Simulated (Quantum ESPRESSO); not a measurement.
# GaAs (P6_3mc) in Quantum ESPRESSO: equation of state

Aim: energy against volume of GaAs in PBE, for its equilibrium volume and stiffness.

All numbers are computed with Quantum ESPRESSO 7.5; they aren't measurements. Logs are shortened: lines on timing, memory, paths and dates and some standing lists are left out, and cuts for length are marked.

### Step 1. The crystal as given

The structure is hexagonal, space group P6_3mc (No. 186). Conventional cell: a = 3.994 Å, b = 3.994 Å, c = 6.586 Å, α = 90.00°, β = 90.00°, γ = 120.00°. Around As (site symmetry 3m) lie 4 Ga at 2.45 to 2.46 Å. Around Ga (site symmetry 3m) lie 4 As at 2.45 to 2.46 Å.

Measurements of this composition are mostly on another form, of space group No. 216.

### Step 2. Single point, PBE, 21.38 Å³/atom

pw.in reads:

```
&CONTROL
  calculation = 'scf'
  prefix = 'pwscf'
  outdir = './tmp'
  pseudo_dir = './pseudo'
  tprnfor = .true.
  tstress = .true.
  disk_io = 'nowf'
/
&SYSTEM
  ibrav = 0
  nat = 4
  ntyp = 2
  ecutwfc = 70
  ecutrho = 560
  nbnd = 26
  occupations = 'smearing'
  smearing = 'fd'
  degauss = 0.00367493
/
&ELECTRONS
  conv_thr = 8d-10
  electron_maxstep = 120
  mixing_beta = 0.5
/
ATOMIC_SPECIES
As    74.9216 As.pbe-n-rrkjus_psl.0.2.UPF
Ga    69.7230 Ga.pbe-dn-kjpaw_psl.1.0.0.UPF
CELL_PARAMETERS angstrom
   3.9120657221    0.0000000000    0.0000000000
  -1.9560328610    3.3879482966    0.0000000000
   0.0000000000    0.0000000000    6.4516610730
ATOMIC_POSITIONS crystal
As     0.6666666667    0.3333333333    0.8740159000
As     0.3333333333    0.6666666667    0.3740159000
Ga     0.6666666667    0.3333333333    0.4999841000
Ga     0.3333333333    0.6666666667    0.9999841000
K_POINTS automatic
8 8 4 0 0 0
```

Potentials or basis: SSSP 1.3 efficiency PBE.

Run with:

```
OMP_NUM_THREADS=1 mpirun -n 2 pw.x -nk 2 -in pw.in > pw.out
```

pw.out:

```text
This program is part of the open-source Quantum ESPRESSO suite
     for quantum simulation of materials; please cite
         "P. Giannozzi et al., J. Phys.:Condens. Matter 21 395502 (2009);
         "P. Giannozzi et al., J. Phys.:Condens. Matter 29 465901 (2017);
         "P. Giannozzi et al., J. Chem. Phys. 152 154105 (2020);
     in publications or presentations arising from this work. More details at

     file Ga.pbe-dn-kjpaw_psl.1.0.0.UPF: wavefunction(s)  4S renormalized
     Message from routine setup:
     using ibrav=0 with symmetry is DISCOURAGED, use correct ibrav instead

     K-points division:     npool     =       2
     Subspace diagonalization in iterative solution of the eigenvalue problem:
     a serial algorithm will be used

     G-vector sticks info
     --------------------
     sticks:   dense  smooth     PW     G-vecs:    dense   smooth      PW
     Sum        2107    1045    301               129241    45653    7043

     Using Slab Decomposition

     bravais-lattice index     =            0
     lattice parameter (alat)  =       7.3927  a.u.
     unit-cell volume          =     577.0468 (a.u.)^3
     number of atoms/cell      =            4
     number of atomic types    =            2
     number of electrons       =        36.00
     number of Kohn-Sham states=           26
     kinetic-energy cutoff     =      70.0000  Ry
     charge density cutoff     =     560.0000  Ry
     scf convergence threshold =      8.0E-10
     mixing beta               =       0.5000
     number of iterations used =            8  plain     mixing
     Exchange-correlation= SLA  PW   PBX  PBC
                           (   1   4   3   4   0   0   0)

     celldm(1)=   7.392733  celldm(2)=   0.000000  celldm(3)=   0.000000
     celldm(4)=   0.000000  celldm(5)=   0.000000  celldm(6)=   0.000000

     crystal axes: (cart. coord. in units of alat)
               a(1) = (   1.000000   0.000000   0.000000 )
               a(2) = (  -0.500000   0.866025   0.000000 )
               a(3) = (   0.000000   0.000000   1.649170 )

     reciprocal axes: (cart. coord. in units 2 pi/alat)
               b(1) = (  1.000000  0.577350 -0.000000 )
               b(2) = (  0.000000  1.154701  0.000000 )
               b(3) = (  0.000000 -0.000000  0.606366 )

     PseudoPot. # 1 for As read from file:
     As.pbe-n-rrkjus_psl.0.2.UPF
     Pseudo is Ultrasoft + core correction, Zval =  5.0
     Generated using "atomic" code by A. Dal Corso  v.5.0.99 svn rev. 10869
     Using radial grid of 1209 points,  4 beta functions with:
                l(1) =   0
                l(2) =   0
                l(3) =   1
                l(4) =   1
     Q(r) pseudized with 0 coefficients

     PseudoPot. # 2 for Ga read from file:
     Ga.pbe-dn-kjpaw_psl.1.0.0.UPF
     Pseudo is Projector augmented-wave + core cor, Zval = 13.0
     Generated using "atomic" code by A. Dal Corso  v.5.1
     Shape of augmentation charge: PSQ
     Using radial grid of 1205 points,  6 beta functions with:
                l(1) =   0
                l(2) =   0
                l(3) =   1
                l(4) =   1
                l(5) =   2
                l(6) =   2
     Q(r) pseudized with 0 coefficients

     atomic species   valence    mass     pseudopotential
     As                5.00    74.92160     As( 1.00)
     Ga               13.00    69.72300     Ga( 1.00)

     12 Sym. Ops. (no inversion) found ( 6 have fractional translation)

   Cartesian axes

     site n.     atom                  positions (alat units)
         1        As     tau(   1) = (   0.5000000   0.2886751   1.4414007  )
         2        As     tau(   2) = (  -0.0000000   0.5773503   0.6168158  )
         3        Ga     tau(   3) = (   0.5000000   0.2886751   0.8245587  )
         4        Ga     tau(   4) = (  -0.0000000   0.5773503   1.6491437  )

     number of k points=    30  Fermi-Dirac smearing, width (Ry)=  0.0037
                       cart. coord. in units 2pi/alat
        k(    1) = (   0.0000000   0.0000000   0.0000000), wk =   0.0078125
        k(    2) = (   0.0000000   0.0000000   0.1515914), wk =   0.0156250
        k(    3) = (   0.0000000   0.0000000  -0.3031828), wk =   0.0078125
        k(    4) = (   0.0000000   0.1443376   0.0000000), wk =   0.0468750
        k(    5) = (   0.0000000   0.1443376   0.1515914), wk =   0.0937500
        k(    6) = (   0.0000000   0.1443376  -0.3031828), wk =   0.0468750
[... 22 lines left out ...]
        k(   29) = (   0.2500000   0.5773503   0.1515914), wk =   0.0937500
        k(   30) = (   0.2500000   0.5773503  -0.3031828), wk =   0.0468750

     Dense  grid:   129241 G-vectors     FFT dimensions: (  60,  60,  96)

     Smooth grid:    45653 G-vectors     FFT dimensions: (  40,  40,  72)

     Initial potential from superposition of free atoms

     starting charge      35.9936, renormalised to      36.0000
     Starting wfcs are   26 randomized atomic wfcs
     Checking if some PAW data can be deallocated...

     Self-consistent Calculation

     iteration #  1     ecut=    70.00 Ry     beta= 0.50
     Davidson diagonalization with overlap
     ethr =  1.00E-02,  avg # of iterations =  5.2

     Threshold (ethr) on eigenvalues was too large:
     Diagonalizing with lowered threshold

     Davidson diagonalization with overlap
     ethr =  2.34E-04,  avg # of iterations =  7.3

     total energy              =    -592.31830192 Ry
     estimated scf accuracy    <       0.10178639 Ry

     iteration #  2     ecut=    70.00 Ry     beta= 0.50
     Davidson diagonalization with overlap
     ethr =  2.83E-04,  avg # of iterations =  2.0

     total energy              =    -592.33144267 Ry
     estimated scf accuracy    <       0.01150061 Ry

     iteration #  3     ecut=    70.00 Ry     beta= 0.50
     Davidson diagonalization with overlap
     ethr =  3.19E-05,  avg # of iterations =  6.5

     total energy              =    -592.33475087 Ry
     estimated scf accuracy    <       0.00337467 Ry
[... 54 lines left out ...]
     total energy              =    -592.33554079 Ry
     estimated scf accuracy    <       0.00000005 Ry

     iteration # 12     ecut=    70.00 Ry     beta= 0.50
     Davidson diagonalization with overlap
     ethr =  1.07E-10,  avg # of iterations =  1.0

     total energy              =    -592.33554079 Ry
     estimated scf accuracy    <       0.00000001 Ry

     iteration # 13     ecut=    70.00 Ry     beta= 0.50
     Davidson diagonalization with overlap
     ethr =  3.75E-11,  avg # of iterations =  4.0

     End of self-consistent calculation

          k = 0.0000 0.0000 0.0000 (  5661 PWs)   bands (ev):

    -7.5987  -7.4996  -7.4956  -7.4956  -7.4810  -7.4810  -7.4153  -7.4153
    -7.3989  -7.3989  -5.7442  -3.8225   0.4380   6.1534   6.1534   7.3101
     7.5096   7.5096   8.3614   8.4710  10.9806  10.9806  11.3842  13.0027
    13.0027  15.0228

          k = 0.0000 0.0000 0.1516 (  5678 PWs)   bands (ev):

    -7.5859  -7.5164  -7.4939  -7.4939  -7.4836  -7.4836  -7.4125  -7.4125
    -7.4009  -7.4009  -5.5485  -4.2566   1.2498   5.3807   6.3099   6.3099
     7.2505   7.2505   8.5658   9.6234  11.2242  11.2242  11.5941  12.5866
    12.5866  15.7612

          k = 0.0000 0.0000-0.3032 (  5696 PWs)   bands (ev):

    -7.5531  -7.5531  -7.4892  -7.4892  -7.4892  -7.4892  -7.4063  -7.4063
    -7.4063  -7.4063  -5.0004  -5.0004   3.0989   3.0989   6.7330   6.7330
     6.7330   6.7330   9.1406   9.1406  11.8327  11.8327  11.8327  11.8327
    13.6233  13.6233
[... 52 lines left out ...]
    -7.6210  -7.5928  -7.4760  -7.4721  -7.4557  -7.4540  -7.4241  -7.4142
    -7.4043  -7.3942  -4.1965  -3.2522   0.5773   1.7874   3.5345   4.9093
     5.7324   6.0165   8.7259   9.4295  10.9255  12.4537  12.7731  13.9166
    16.1545  16.1771

          k = 0.0000 0.4330-0.3032 (  5706 PWs)   bands (ev):

    -7.6060  -7.6060  -7.4680  -7.4680  -7.4625  -7.4625  -7.4171  -7.4171
    -7.3998  -7.3998  -3.7768  -3.7768   1.0563   1.0563   4.9701   4.9701
     5.3974   5.3974   9.0505   9.0505  10.8065  10.8065  14.3770  14.3770
    15.7170  15.7170

          k = 0.0000-0.5774 0.0000 (  5736 PWs)   bands (ev):

    -7.6315  -7.6020  -7.4755  -7.4745  -7.4463  -7.4427  -7.4307  -7.4169
    -7.4022  -7.3896  -3.8581  -2.9851   0.3376   1.4342   3.0658   4.5620
     4.8530   6.1830   8.7524   9.9836  11.2948  12.0655  13.1687  13.8764
    15.6814  16.5707

          k = 0.0000-0.5774 0.1516 (  5718 PWs)   bands (ev):

    -7.6260  -7.6052  -7.4738  -7.4698  -7.4524  -7.4497  -7.4258  -7.4143
    -7.4010  -7.3923  -3.7389  -3.1137   0.2582   1.0265   3.7733   4.7411
     5.3691   5.8568   8.9048   8.9194  11.1572  11.7503  12.7725  13.7566
    16.6883  17.4970

          k = 0.0000-0.5774-0.3032 (  5696 PWs)   bands (ev):

    -7.6144  -7.6144  -7.4664  -7.4664  -7.4591  -7.4591  -7.4170  -7.4170
    -7.3975  -7.3975  -3.4334  -3.4334   0.4501   0.4501   5.1309   5.1309
     5.2329   5.2329   8.8243   8.8243  10.3573  10.3573  14.5107  14.5107
    15.8694  15.8694

          k = 0.1250 0.2165 0.0000 (  5686 PWs)   bands (ev):

    -7.6121  -7.5419  -7.4881  -7.4854  -7.4670  -7.4663  -7.4196  -7.4152
    -7.4055  -7.3968  -5.2253  -3.4361   0.6490   3.7704   4.4341   5.1526
     6.6505   6.6605  10.1697  10.1818  10.8502  11.8866  12.3671  12.9632
    13.8762  14.8798

          k = 0.1250 0.2165 0.1516 (  5698 PWs)   bands (ev):

    -7.6023  -7.5530  -7.4850  -7.4827  -7.4697  -7.4689  -7.4174  -7.4135
    -7.4065  -7.3994  -5.0429  -3.8345   1.2927   3.8268   4.0816   5.2634
     6.3245   6.3407   9.8605  10.3626  11.5862  11.9598  12.0674  12.6923
    14.6388  14.7692
[... 80 lines left out ...]
    -7.6183  -7.6100  -7.4753  -7.4619  -7.4547  -7.4520  -7.4178  -7.4118
    -7.4091  -7.4011  -3.3807  -3.0728   0.5235   0.9029   2.9577   4.2172
     4.5299   5.1364  10.2433  10.7833  11.1914  12.5039  13.6675  14.7667
    15.0223  15.9577

          k = 0.2500 0.5774-0.3032 (  5694 PWs)   bands (ev):

    -7.6125  -7.6125  -7.4626  -7.4626  -7.4606  -7.4606  -7.4136  -7.4136
    -7.4060  -7.4060  -3.2056  -3.2056   0.4917   0.4917   3.5057   3.5057
     5.5713   5.5713   9.6124   9.6124  12.3159  12.3159  13.1325  13.1325
    15.5947  15.5947

     the Fermi energy is     7.9504 ev

!    total energy              =    -592.33554079 Ry
     estimated scf accuracy    <          6.3E-11 Ry
     smearing contrib. (-TS)   =      -0.00000018 Ry
     internal energy E=F+TS    =    -592.33554062 Ry

     The total energy is F=E-TS. E is the sum of the following terms:
     one-electron contribution =    -234.10848554 Ry
     hartree contribution      =     148.67661804 Ry
     xc contribution           =     -95.00813170 Ry
     ewald contribution        =    -189.28831987 Ry
     one-center paw contrib.   =    -222.60722155 Ry

     convergence has been achieved in  13 iterations

     Forces acting on atoms (cartesian axes, Ry/au):

     atom    1 type  1   force =    -0.00000000   -0.00000000   -0.00150206
     atom    2 type  1   force =     0.00000000    0.00000000   -0.00150206
     atom    3 type  2   force =     0.00000000    0.00000000    0.00150206
     atom    4 type  2   force =     0.00000000    0.00000000    0.00150206

     Total force =     0.003004     Total SCF correction =     0.000002

     Computing stress (Cartesian axis) and pressure

          total   stress  (Ry/bohr**3)                   (kbar)     P=       80.60
   0.00055027  -0.00000000  -0.00000000           80.95       -0.00       -0.00
  -0.00000000   0.00055027  -0.00000000           -0.00       80.95       -0.00
   0.00000000   0.00000000   0.00054322            0.00        0.00       79.91

=------------------------------------------------------------------------------=
   JOB DONE.
=------------------------------------------------------------------------------=
```

Run time: 68 s. Hardware: 2 MPI ranks of Arm Neoverse V2, shared host; peak memory 0.66 GiB.

What came out:

```
Free energy            : -8059.1356 eV
Pressure               : 8.1 GPa
Largest force          : 0.039 eV/Å
Band gap on the k mesh : 0.85 eV, direct
```

### Step 3. Single point, PBE, 21.83 Å³/atom

Edit pw.in of step 2 so:

```diff
@@ -29,5 +29,5 @@
 CELL_PARAMETERS angstrom
-   3.9120657221    0.0000000000    0.0000000000
-  -1.9560328610    3.3879482966    0.0000000000
-   0.0000000000    0.0000000000    6.4516610730
+   3.9396163884    0.0000000000    0.0000000000
+  -1.9698081942    3.4118078735    0.0000000000
+   0.0000000000    0.0000000000    6.4970968029
 ATOMIC_POSITIONS crystal
```

Potentials or basis: SSSP 1.3 efficiency PBE.

Run with:

```
OMP_NUM_THREADS=1 mpirun -n 2 pw.x -nk 2 -in pw.in > pw.out
```

Run time: 71 s. Hardware: 2 MPI ranks of Arm Neoverse V2, shared host; peak memory 0.68 GiB.

Results (log left out):

| Item | Value |
| --- | --- |
| Free energy | -8059.2173 eV |
| Pressure | 6.1 GPa |
| Largest force | 0.030 eV/Å |
| Band gap on the k mesh | 0.80 eV, direct |

### Step 4. Single point, PBE, 22.29 Å³/atom

Edit pw.in of step 3 so:

```diff
@@ -29,5 +29,5 @@
 CELL_PARAMETERS angstrom
-   3.9396163884    0.0000000000    0.0000000000
-  -1.9698081942    3.4118078735    0.0000000000
-   0.0000000000    0.0000000000    6.4970968029
+   3.9667870152    0.0000000000    0.0000000000
+  -1.9833935076    3.4353383265    0.0000000000
+   0.0000000000    0.0000000000    6.5419057830
 ATOMIC_POSITIONS crystal
```

Run with:

```
OMP_NUM_THREADS=1 mpirun -n 2 pw.x -nk 2 -in pw.in > pw.out
```

Wall time 84 s (2 MPI ranks of Arm Neoverse V2, shared host); peak memory 0.68 GiB.

Results (log left out):

- Free energy: -8059.2780 eV
- Pressure: 4.4 GPa
- Largest force: 0.022 eV/Å
- Band gap on the k mesh: 0.64 eV, direct

### Step 5. Single point, PBE, 22.74 Å³/atom

Edit pw.in of step 4 so:

```diff
@@ -29,5 +29,5 @@
 CELL_PARAMETERS angstrom
-   3.9667870152    0.0000000000    0.0000000000
-  -1.9833935076    3.4353383265    0.0000000000
-   0.0000000000    0.0000000000    6.5419057830
+   3.9935904432    0.0000000000    0.0000000000
+  -1.9967952216    3.4585507761    0.0000000000
+   0.0000000000    0.0000000000    6.5861091900
 ATOMIC_POSITIONS crystal
```

Run with:

```
OMP_NUM_THREADS=1 mpirun -n 2 pw.x -nk 2 -in pw.in > pw.out
```

It took 73 s on 2 MPI ranks of Arm Neoverse V2, shared host; peak memory 0.7 GiB.

It converged, with:

```
Free energy            : -8059.3199 eV
Pressure               : 2.8 GPa
Largest force          : 0.015 eV/Å
Band gap on the k mesh : 0.48 eV, direct
```

### Step 6. Single point, PBE, 23.20 Å³/atom

Edit pw.in of step 5 so:

```diff
@@ -29,5 +29,5 @@
 CELL_PARAMETERS angstrom
-   3.9935904432    0.0000000000    0.0000000000
-  -1.9967952216    3.4585507761    0.0000000000
-   0.0000000000    0.0000000000    6.5861091900
+   4.0200388328    0.0000000000    0.0000000000
+  -2.0100194164    3.4814557534    0.0000000000
+   0.0000000000    0.0000000000    6.6297270783
 ATOMIC_POSITIONS crystal
```

Potentials or basis: SSSP 1.3 efficiency PBE.

Run with:

```
OMP_NUM_THREADS=1 mpirun -n 2 pw.x -nk 2 -in pw.in > pw.out
```

It took 79 s on 2 MPI ranks of Arm Neoverse V2, shared host; peak memory 0.72 GiB.

The run converged. Its results:

```
Free energy            : -8059.3448 eV
Pressure               : 1.4 GPa
Largest force          : 0.009 eV/Å
Band gap on the k mesh : 0.34 eV, direct
```

### Step 7. Single point, PBE, 23.65 Å³/atom

Edit pw.in of step 6 so:

```diff
@@ -29,5 +29,5 @@
 CELL_PARAMETERS angstrom
-   4.0200388328    0.0000000000    0.0000000000
-  -2.0100194164    3.4814557534    0.0000000000
-   0.0000000000    0.0000000000    6.6297270783
+   4.0461437125    0.0000000000    0.0000000000
+  -2.0230718563    3.5040632424    0.0000000000
+   0.0000000000    0.0000000000    6.6727784604
 ATOMIC_POSITIONS crystal
```

Run with:

```
OMP_NUM_THREADS=1 mpirun -n 2 pw.x -nk 2 -in pw.in > pw.out
```

Wall time 84 s (2 MPI ranks of Arm Neoverse V2, shared host); peak memory 0.72 GiB.

The run converged. Its results:

| Property | Result |
| --- | --- |
| Free energy | -8059.3547 eV |
| Pressure | 0.2 GPa |
| Largest force | 0.003 eV/Å |
| Band gap on the k mesh | 0.20 eV, direct |

### Step 8. Single point, PBE, 24.11 Å³/atom

Edit pw.in of step 7 so:

```diff
@@ -29,5 +29,5 @@
 CELL_PARAMETERS angstrom
-   4.0461437125    0.0000000000    0.0000000000
-  -2.0230718563    3.5040632424    0.0000000000
-   0.0000000000    0.0000000000    6.6727784604
+   4.0719160234    0.0000000000    0.0000000000
+  -2.0359580117    3.5263827183    0.0000000000
+   0.0000000000    0.0000000000    6.7152813800
 ATOMIC_POSITIONS crystal
```

Run with:

```
OMP_NUM_THREADS=1 mpirun -n 2 pw.x -nk 2 -in pw.in > pw.out
```

It took 92 s on 2 MPI ranks of Arm Neoverse V2, shared host; peak memory 0.74 GiB.

Results (log left out):

* Free energy: -8059.3513 eV
* Pressure: -0.9 GPa
* Band gap on the k mesh: 0.07 eV, direct

### Step 9. Equation of state, PBE

Potentials or basis: SSSP 1.3 efficiency PBE.

No new run: the results of the series are fitted here.

What came out:

```yaml
Equilibrium_volume: 23.75 Å³/atom
Bulk_modulus_at_fixed_shape_and_positions: 60 GPa
Pressure_derivative_of_the_bulk_modulus: 4.9
```

Energy against volume, from the lowest point:
```
volume (Å³/atom)  energy (meV/atom)
          21.377              54.78
          21.832              34.34
          22.287              19.17
          22.742               8.71
          23.197               2.47
          23.652               0.00
          24.106               0.86
```

Caveat: the cell was scaled at fixed shape and fractional positions, which overstates the stiffness of a crystal with free parameters, most of all of layers and chains.
